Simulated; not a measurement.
**SiO2 (Ima2)**

Method: DFT LDA, scalar-relativistic, plane waves, PAW.

Plane waves to 420 eV, a k mesh through Γ of 6×6×6 on the computed 12-atom cell and Gaussian smearing (0.02 eV); no spin polarisation.

The structure is relaxed at this level of theory with its symmetry kept. This form isn't the usual stable structure of the compound.

```
Si O
1.0
    -4.89162    4.26788    2.54508
     4.89162   -4.26788    2.54508
     4.89162    4.26788   -2.54508
Si O
4 8
Direct
  0.84976 0.59181 0.44085
  0.15096 0.40891 0.55915
  0.84976 0.90891 0.75795
  0.15096 0.09181 0.24205
  0.92391 0.76755 0.27116
  0.49639 0.65275 0.72884
  0.92391 0.15275 0.65636
  0.49639 0.26755 0.34364
  0.92100 0.77295 0.64805
  0.12491 0.27295 0.35195
  0.06145 0.56145 0.50000
  0.06145 0.06145 0.00000
```

**Question.** Formation energy from the elements' standard states (uncorrected)?

**Answer.** -3.100 eV/atom.

**Question.** Kohn–Sham band gap?

**Answer.** 5.67 eV, indirect from (0.333, 0.375, -0.375) to Γ.

**Question.** Löwdin character of the top 1 eV of the valence band?

**Answer.** O 2p 97 %.

**Question.** Electron masses at the edge by Cartesian direction of the standard setting (m_e; degenerate bands sorted by energy; no spin-orbit coupling)?

**Answer.** x: 0.63; y: 0.64; z: 0.59.

**Question.** Hole masses at the edge by Cartesian direction of the standard setting (m_e; degenerate bands sorted by energy; no spin-orbit coupling)?

**Answer.** x: 1.7; y: over 30; z: 13.

Timing: 10 of the runs behind this (inputs of 2 to 12 atoms) needed 0.87 s to 7.8 min of wall time each (median 99 s), on 1 to 2 threads of virtual AMD Turin (Zen 5), where recorded. Among them: LDA fixed-volume relaxation (4 runs), 93 s to 4 min each on 2 threads; LDA single point, 2.3 min on 2 threads; LDA cell relaxation, 7.8 min on 2 threads. This isn't a like-for-like benchmark. Some hosts were shared with other jobs. The program was a development build.
